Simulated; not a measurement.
The geometry is COD entry 1521571, unchecked; take it as a test cell.

LuSi2Ru2: DFT, PBE, PAW with the program's default frozen-core files, scalar-relativistic.

```yaml
crystal:
  lattice:
    - [-2.0655, 2.0655, 4.7055]
    - [2.0655, -2.0655, 4.7055]
    - [2.0655, 2.0655, -4.7055]
  atoms:
    - { symbol: Lu, position: [0.0, 0.0, 0.0] }
    - { symbol: Si, position: [0.278, 0.278, 0.0] }
    - { symbol: Si, position: [0.722, 0.722, 0.0] }
    - { symbol: Ru, position: [0.75, 0.25, 0.5] }
    - { symbol: Ru, position: [0.25, 0.75, 0.5] }
kpoints:
  mp_grid: { grid: [9, 9, 12] }
  band_path:
    path:
      - [0.0, 0.0, 0.0]
      - [0.0, 0.0, 0.5]
      - [0.25, 0.25, 0.25]
      - [0.0, 0.5, 0.0]
      - [0.0, 0.0, 0.0]
      - [0.5, 0.5, -0.5]
      - [0.2981702446, 0.7018297554, -0.2981702446]
      - [-0.2981702446, 0.2981702446, 0.2981702446]
      - [0.0, 0.0, 0.0]
    npoints: 8
scf:
  occupations: { method: fermi_dirac, width: 0.05 }
hamiltonian:
  xc: pbe
  pseudopotentials: { kind: paw }
output:
  forces: true
  stress: true
  eigenvalues: true
  efg: { contact_densities: true }
  populations: true
  bader: true
  dos: { projected: true, de: 0.2, e_range: [-14, 8] }
```

Output:

```
Warning: crystal.symmetry: narrowed to the stabiliser of the k-point mesh — unitary ops 16 → 4; excluded 12 operations that carry a point of the 9×9×12 mesh (shift [0, 0, 0]) off the mesh (the run samples exactly the mesh kpoints.mp_grid names, as under crystal.symmetry.detect: false, and its converged state has the mesh's symmetry, not the crystal's; ε∞, the Born charges and the force constants of a linear response (`dielectric:` by the response, `phonons.method: dfpt`) are averaged over those of the crystal's operations that the state keeps within a tolerance, where `mesh_tensors`, `unaveraged_element` or `gamma_mean_max_change_ev_ang2` stands beside them; a row that `dielectric.field_direction` solves alone is averaged likewise, with nothing beside; a Γ-centred mesh of equal divisions is mapped onto itself by every operation and keeps the whole group, as does a half-shifted one under kpoints.further_shifts: images)
Lu: projections on atomic orbitals take those of the free atom [Kr 4d10] 4f14 5s2 5p6 5d1 6s2, of charge +0.00 (hamiltonian.pseudopotentials.projection_atoms); the dataset's partial waves leave at most 5.1e-5 of an orbital's norm unspanned inside its sphere
Ru, Lu: output.efg is read without spin–orbit coupling, which moves field gradients at and beside such atoms by some per cent and up to a factor of two; PAW files take it under magnetization.noncollinear and magnetization.spin_orbit
Engine: dft
Pseudopotentials: kind: paw
Pseudopotential: Lu, paw, valence charge 25, recommended cutoff 420 eV (normal)
Pseudopotential: Si, paw, valence charge 4, recommended cutoff 420 eV (normal)
Pseudopotential: Ru, paw, valence charge 16, recommended cutoff 420 eV (normal)
Functional definition: PBE
  parameter kappa = 0.804
  parameter beta = 0.06672455060314922
  exchange = pbe_x(kappa = kappa, mu = beta*pi^2/3)
  correlation = pbe_c(beta = beta)
Crystal: 5 atoms, lattice volume = 80.300 Å³
Basis set: ecut = 420 eV, 1555 PW (Γ), exchange–correlation on 80×80×80 points (8 copies of the dense FFT grid, shifted against one another)
Bands: 39, of which v1, the nominal top of the filled ones, is band 33 counted from 1 (32 counted from 0)
Symmetry: 4 space group operations
k-points: 275 of 972
Non-local potential: Lu, projectors of the file, l = 0: 3, l = 1: 2, l = 2: 2, l = 3: 3
Non-local potential: Si, projectors of the file, l = 0: 2, l = 1: 2, l = 2: 2
Non-local potential: Ru, projectors of the file, l = 0: 3, l = 1: 2, l = 2: 2, l = 3: 1
PAW form: soft (Blöchl's): semilocal exchange-correlation on the pseudo side does not see the compensation charge
PAW one-centre angular grid: Lu, 590 points (default); XC on 64 Gauss nodes
PAW one-centre angular grid: Si, 110 points (default); XC on 64 Gauss nodes
PAW one-centre angular grid: Ru, 590 points (default); XC on 64 Gauss nodes
Initial density: superposition of atomic densities (neutral atoms: chi_scale 0, normalization atom), corrected by the library's trained network
Initial wavefunctions: pseudopotential atomic-orbital guess
Functional: x = pbe(κ = 0.804, μ = 0.2195149727645171), c = pbe(β = 0.06672455060314922)
SCF iter   1: F=—  HF=-27757.145108 eV  |F-HF|=—  |Δ(HF+E_count)|=         —  Δρ=8.87e-3  dr2=8.43e-2  ethr=1.77e-3  ⟨swp⟩=7.7  Hψ=54874  notcnv=0
preconditioner: auto → Kerker (q_TF=auto, 2.634 Å⁻¹)  [metal: Δε(μ)=0.003 eV  Ē_g=10.126 eV  σ=0.050 eV  W_gap=0.02  n_scr=30 (ndim 8)  ℏωp=28.4 eV  f_vac=0.000  D(μ)=4.52/eV (n_scr^D=36)]
SCF iter   2: F=—  HF=-27757.136251 eV  |F-HF|=—  |Δ(HF+E_count)|=   8.86e-3  Δρ=3.99e-3  dr2=2.37e-2  ethr=1.30e-4  ⟨swp⟩=2.2  Hψ=18793  notcnv=0  defer=16
SCF iter   3: F=—  HF=-27757.132699 eV  |F-HF|=—  |Δ(HF+E_count)|=   3.55e-3  Δρ=1.19e-3  dr2=9.71e-4  ethr=3.65e-5  ⟨swp⟩=2.1  Hψ=20669  notcnv=0  defer=16
SCF iter   4: F=—  HF=-27757.132453 eV  |F-HF|=—  |Δ(HF+E_count)|=   2.46e-4  Δρ=7.33e-4  dr2=7.59e-4  ethr=1.49e-6  ⟨swp⟩=3.0  Hψ=21753  notcnv=0  defer=16
SCF iter   5: F=—  HF=-27757.132065 eV  |F-HF|=—  |Δ(HF+E_count)|=   3.88e-4  Δρ=3.17e-4  dr2=8.21e-5  ethr=1.17e-6  ⟨swp⟩=2.5  Hψ=24120  notcnv=0  defer=67
SCF iter   6: F=—  HF=-27757.132079 eV  |F-HF|=—  |Δ(HF+E_count)|=   1.39e-5  Δρ=1.41e-4  dr2=1.35e-5  ethr=1.26e-7  ⟨swp⟩=2.0  Hψ=19484  notcnv=0  defer=68
SCF iter   7: F=—  HF=-27757.132076 eV  |F-HF|=—  |Δ(HF+E_count)|=   2.52e-6  Δρ=3.45e-5  dr2=1.11e-6  ethr=2.08e-8  ⟨swp⟩=2.1  Hψ=19676  notcnv=0  defer=68
SCF iter   8: F=—  HF=-27757.132076 eV  |F-HF|=—  |Δ(HF+E_count)|=   1.64e-7  Δρ=1.66e-5  dr2=2.74e-7  ethr=1.70e-9  ⟨swp⟩=2.3  Hψ=19191  notcnv=0  defer=68
SCF iter   9: F=-27757.132076 eV  HF=-27757.132076 eV  |F-HF|=1.66e-9  |Δ(HF+E_count)|=   2.61e-8  Δρ=3.46e-6  dr2=1.20e-8  ethr=1.54e-10  ⟨swp⟩=10.1  Hψ=68177  notcnv=0
SCF 1 converged in 9 iterations: F = -27757.132076 eV  dr2 = 1.20e-8
  greatest PAW one-centre occupation: 0.999 electrons in one spin orbital (limit 2), on the Ru atom at site 4 (counted from 0), in its partial waves of l = 0
NSCF: frozen V_eff on 65 k-points
SCF converged after 9 iterations
Free energy (F): -27757.132076 eV
Harris-Foulkes:  -27757.132076 eV  (|F-HF|=1.66e-9)
Internal energy: -27757.090543 eV  (E = F + TS)
E sigma→0 (E₀):  -27757.111310 eV
Entropy (-TS):   -0.041533 eV (-8.307 meV/atom)
Fermi energy:    17.012563 eV
--- Per-component energies (eV) ---
  E_band       = -194.447080
  E_kinetic    = 1578.665663
  E_local      = -10895.178453  (includes V_loc(G=0)·N_el)
  E_nonlocal   = 1329.132748
  E_hartree    = 4374.242881
  E_xc         = -726.046046
  E_vxc        = -851.710824  (∫ρ·V_xc dr)
  E_paw        = -15327.339229  (= ΣΔE_a)
  E_vpaw       = -103.843002  (= ΣTr[D̂ρ^β])
  E_aug_tail   = -0.000280  (compensation charges beyond the density's cutoff)
  E_ewald      = -8090.567826
  E_smearing   = -0.041533  (= −TS)
  E_closure    = 0.000000  (closes the sum)
  Σ components = -27757.132076   (vs F -27757.132076, Δ=0.00e0)
--- Forces (eV/Å), atoms counted from 1 ---
  atom   1  Lu     0.00000000     0.00000000     0.00000000
  atom   2  Si     0.00016410     0.00016410     5.69199081
  atom   3  Si    -0.00016410    -0.00016410    -5.69199081
  atom   4  Ru    -0.00013363     0.00013363     0.00000000
  atom   5  Ru     0.00013363    -0.00013363    -0.00000000
  max |Σ_I F_I| component: 0.00e0 eV/Å
--- Stress (GPa, compression-positive) ---
       76.317314       0.003019      -0.002017
        0.003019      76.317314      -0.002017
       -0.002017      -0.002017      22.482848
  P = ⅓ Tr σ = 58.3725 GPa (583.725 kbar)
--- PAW observables at the nuclei: V_zz in 10²¹ V/m², potentials from the cell's mean, atoms counted from 1 ---
  atom   1  Lu V_zz =   -27.732366   η = 0.0029   by run symmetry: allowed
            electrostatic potential = -13872.581154 V   contact ρ = 6964866.570174 e/Å³
  atom   2  Si V_zz =    +5.464322   η = 0.0007   by run symmetry: allowed
            electrostatic potential = -1369.816040 V   contact ρ = 12815.051321 e/Å³
  atom   3  Si V_zz =    +5.464322   η = 0.0007   by run symmetry: allowed
            electrostatic potential = -1369.816040 V   contact ρ = 12815.051321 e/Å³
  atom   4  Ru V_zz =   -12.231091   η = 0.0005   by run symmetry: allowed
            electrostatic potential = -6799.224946 V   contact ρ = 719482.795410 e/Å³
  atom   5  Ru V_zz =   -12.231091   η = 0.0005   by run symmetry: allowed
            electrostatic potential = -6799.224946 V   contact ρ = 719482.795410 e/Å³
--- Band table (eV; the first three rows and the last of 275) ---
  k-point 0: bands = ["-56.1552", "-56.1064", "-39.5913", "-26.8740", "-26.8736", "-26.5884", "-26.5881", "-25.6829", "-25.6190", "-10.3882", "-10.2742", "-10.2733", "4.3844", "6.5124", "9.9391", "11.5673", "11.5677", "11.6255", "11.6256", "11.6301", "11.6511", "11.6525", "11.8656", "12.5301", "12.5307", "13.2928", "13.7323", "13.8867", "13.8875", "14.7875", "14.7878", "15.4290", "15.8071", "16.5518", "17.3724", "20.1379", "20.5529", "20.5533", "20.7022"]
  k-point 1: bands = ["-56.1532", "-56.1077", "-39.5913", "-26.8777", "-26.8540", "-26.6120", "-26.5868", "-25.6807", "-25.6211", "-10.3880", "-10.2763", "-10.2759", "4.5436", "6.6284", "10.0123", "11.5505", "11.5788", "11.6250", "11.6252", "11.6309", "11.6493", "11.6511", "11.9334", "12.3666", "12.6036", "13.0926", "13.1462", "13.2443", "13.8808", "14.8210", "15.1293", "15.3908", "16.0459", "16.8136", "17.3987", "19.7009", "20.4151", "20.8193", "21.0026"]
  k-point 2: bands = ["-56.1479", "-56.1112", "-39.5911", "-26.8887", "-26.7992", "-26.6761", "-26.5835", "-25.6745", "-25.6268", "-10.3873", "-10.2829", "-10.2819", "5.0050", "6.9678", "10.1796", "11.4304", "11.5952", "11.6243", "11.6244", "11.6261", "11.6348", "11.6498", "11.7890", "11.8245", "12.4330", "12.4347", "12.5923", "13.0445", "13.5389", "14.9166", "15.2359", "15.6786", "16.5066", "17.0495", "17.4729", "18.8261", "20.3621", "20.8907", "21.2786"]
  k-point 274: bands = ["-56.1543", "-56.1070", "-39.5915", "-26.8759", "-26.8648", "-26.5986", "-26.5877", "-25.6808", "-25.6194", "-10.4024", "-10.2734", "-10.2726", "4.9376", "6.2842", "9.9825", "10.9226", "11.5971", "11.6166", "11.6190", "11.6213", "11.6228", "11.6445", "11.6765", "12.1282", "12.2234", "13.1870", "13.7728", "14.0271", "14.0677", "14.4240", "15.1104", "15.1209", "16.7525", "17.3451", "18.3832", "18.6130", "19.2062", "19.4487", "20.2530"]
--- Löwdin populations: 5 sites ---
  site symbol       q [e]
     0     Lu     24.6436
     1     Si      3.6625
     2     Si      3.6625
     3     Ru     16.2726
     4     Ru     16.2726
  spilling = 0.007480 (of n_electrons = 65.000000)
--- Bader charges: 5 sites ---
  site symbol  charge [e]  shift [e]
     0     Lu      1.5507     0.0001
     1     Si      1.3899     0.0390
     2     Si      1.3899     0.0390
     3     Ru     -2.1652     0.0389
     4     Ru     -2.1652     0.0389
  estimated error of the sums over rays = 7.5e-4 e
```

populations.tsv:

```
# site	symbol	l	j	q
# orbitals = lowdin
# n_electrons = 65.000000
# spilling = 0.007480
# projection_atom_Lu: [Kr 4d10] 4f14 5s2 5p6 5d1 6s2
0	Lu	0_5S	-	1.979317
0	Lu	0_6S	-	0.544672
0	Lu	1_5P	-	5.982293
0	Lu	2_5D	-	2.147872
0	Lu	3_4F	-	13.989461
1	Si	0_3S	-	1.107664
1	Si	1_3P	-	2.554834
2	Si	0_3S	-	1.107664
2	Si	1_3P	-	2.554834
3	Ru	0_4S	-	1.882018
3	Ru	0_5S	-	0.548374
3	Ru	1_4P	-	5.956300
3	Ru	2_4D	-	7.885917
4	Ru	0_4S	-	1.882018
4	Ru	0_5S	-	0.548374
4	Ru	1_4P	-	5.956300
4	Ru	2_4D	-	7.885917
```

bader_charges.tsv:

```
# site	symbol	x_ang	y_ang	z_ang	partial_charge_e	electrons	volume_ang3	relative_density_drop	shared_charge_e	partial_wave_shift_e
# quadrature_error_electrons = 7.5e-4
0	Lu	0.0000	0.0000	0.0000	1.55073	69.44927	16.40	-	1.55073	0.00012
1	Si	0.0000	0.0000	2.6163	1.38986	12.61014	9.49	-	1.38986	0.03899
2	Si	0.0000	0.0000	6.7947	1.38988	12.61012	9.49	-	1.38988	0.03899
3	Ru	0.0000	2.0655	2.3528	-2.16524	46.16524	22.46	-	-2.16524	0.03893
4	Ru	2.0655	0.0000	2.3528	-2.16524	46.16524	22.46	-	-2.16524	0.03893
```

Spin polarisation is left out, and whether a magnetic state lies lower isn't shown here.

Time and hardware: the run behind this (5 atoms in its input) needed 67 s on 2 threads (processor not recorded). The program was a development build.
